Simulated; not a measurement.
**Property card for Te2Ru**

All numbers below come from an electronic-structure code, DFT LDA, scalar-relativistic, plane waves, PAW.

Plane waves to 420 eV, a k mesh through Γ of 8×6×10 on the computed 6-atom cell and Gaussian smearing (0.02 eV); no spin polarisation.

The structure is relaxed at this level of theory with its symmetry kept. Whether it is the stable form of this composition wasn't checked.

```xyz
6
Lattice="5.2349 0.0000 0.0000 0.0000 6.3471 0.0000 0.0000 0.0000 3.9924" Properties=species:S:1:pos:R:3 pbc="T T T"
Te    1.1618    2.3214    0.0000
Te    4.0732    4.0257    0.0000
Te    3.7792    0.8521    1.9962
Te    1.4557    5.4949    1.9962
Ru    0.0000    0.0000    0.0000
Ru    2.6175    3.1735    1.9962
```

| Item | Value |
| --- | --- |
| Space group | Pnnm (No. 58) |
| Volume per atom | 22.11 Å³ |
| Formation energy from the elements' standard states (uncorrected) | -0.353 eV/atom |
| Kohn–Sham band gap | 0.29 eV, indirect from (0.349, 0.000, 0.000) to T |
| Löwdin character of the top 1 eV of the valence band | Ru 4d 57 %, Te 5p 38 % |
| Löwdin character of the lowest 1 eV of the conduction band | Te 5p 44 %, Ru 4d 42 %, Te 5s 10 % |
| Electron masses at the edge by Cartesian direction of the standard setting (m_e; degenerate bands sorted by energy; no spin-orbit coupling) | x: 0.69, 0.69; y: 0.51, 0.51; z: 0.87, 0.87 |
| Hole masses at the edge by Cartesian direction of the standard setting (m_e; degenerate bands sorted by energy; no spin-orbit coupling) | x: 0.29; y: 0.74; z: 0.30 |
| Bulk modulus | 129 GPa |
| Its pressure derivative | 4.9 |
| Bader charges (e) | Te (4 in the cell) 0.10, Ru (2 in the cell) -0.21 |

Spin-orbit coupling is left out, which matters for the bands of heavy elements.

Run times: 9 of the runs behind this (inputs of 2 to 6 atoms) took 6.2 s to 5.3 min of wall time each (median 3.2 min), on 1 to 4 threads of Arm Neoverse V2 (where recorded). Of these: LDA fixed-volume relaxation (4 runs), 3.2 to 3.4 min each on one thread; LDA single point, 3.9 min on one thread; LDA cell relaxation, 5.3 min on one thread. The times give a sense of scale, and aren't a controlled comparison. Some hosts were shared, and the program was a development build.
